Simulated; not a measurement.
# A crystal of composition Ga2Cl6 at more than one level of theory

Plane-wave PAW calculations, scalar-relativistic unless spin-orbit coupling is named; Γ-centred meshes, relaxations with the symmetry kept. Pressure is positive in compression. No spin polarisation at the first level.

Plane waves to 420 eV, a k mesh through Γ of 4×4×4 on the computed 8-atom cell and Gaussian smearing (0.02 eV); no spin polarisation.

Structure relaxed with PBE+D3(BJ):

```
Ga Cl
1.0
     6.90192    0.00065    0.00199
     3.44896    6.03081    0.00367
     3.44666    1.90921    5.70277
Ga Cl
2 6
Direct
  0.65926 0.76695 0.91467
  0.34074 0.23305 0.08533
  0.26138 0.99974 0.00019
  0.73862 0.00026 0.99981
  0.30895 0.56579 0.81583
  0.69105 0.43421 0.18417
  0.17661 0.19983 0.44742
  0.82339 0.80017 0.55258
```

What changes with r2SCAN+D3(BJ) (relaxed anew)?

| level | cell | cutoff (eV) | k mesh | primitive cell | V (Å³/atom) | P (GPa; residual where relaxed) | gap on mesh (eV) |
| --- | --- | --- | --- | --- | --- | --- | --- |
| PBE+D3(BJ) | relaxed | 420 | 4×4×4 | a = 6.90 Å, b = 6.95 Å, c = 6.93 Å, α = 60.90°, β = 60.16°, γ = 60.23° | 29.7 | 0.01 | 4.01 |
| r2SCAN+D3(BJ) | relaxed | 500 | 4×4×4 | a = 6.81 Å, b = 6.89 Å, c = 6.89 Å, α = 61.10°, β = 60.41°, γ = 60.40° | 28.9 | 0.01 | 4.78 |

The D3 damping used with r2SCAN was fitted together with a three-body term that is left out here.

Cost: 2 runs of about 3.3 core-minutes in all, on Intel Xeon Platinum 8581C (Emerald Rapids) (shared hosts).